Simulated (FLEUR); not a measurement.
The system is Cs.

```
Cs
1.0
     0.00000    3.94834    3.94834
     3.94834    0.00000    3.94834
     3.94834    3.94834    0.00000
Cs
1
Direct
  0.00000 0.00000 0.00000
```

This isn't the form of Cs at room conditions, which is bcc.

| Item | Value |
| --- | --- |
| Program | FLEUR MaX-R8.1 (later development tree) |
| Task | single point |
| Functional | PBE |
| Potentials or basis | all-electron |
| Basis | FLAPW |
| Kmax | 4.1 1/bohr |
| k mesh | 6 × 6 × 6 |
| Occupations | fermi-dirac, width 0.05 eV |
| Spin | no spin polarisation |
| Gmax | 12.7 1/bohr |
| Muffin-tin radii | Cs 2.66 bohr |
| lmax | Cs 11 |
| Local orbitals a species | Cs 6 |
| Max iterations | 60 |
| Mixing factor | 0.05 |
| Mixer | Anderson |
| Mixer history | 15 |
| Density convergence | 1e-05 me/bohr^3 |

On this cell: band gap on the k mesh none (metal or under the smearing width).

The same run follows on a disturbed copy (cell strained at random at fixed volume):

```xyz
1
Lattice="-0.0830 3.9092 3.9483 3.8928 -0.0613 3.9266 3.9027 3.8973 -0.0712" Properties=species:S:1:pos:R:3 pbc="T T T"
Cs    0.0231   -0.0018    0.0548
```

Problem. What does the disturbed cell give?

Solution. The energy (extrapolated to zero smearing) moves by +0.4 meV/atom; band gap on the k mesh none (metal or under the smearing width).

Time and hardware: of two timed runs behind this (PBE single point), the shorter needed 68 s of wall time and the longer 7.7 min, on one thread of Intel Xeon Platinum 8488C (Sapphire Rapids). Launch command: `inpgen -f crystal.txt -profile fastHighL; fleur_MPI`. The hosts were shared with other jobs.
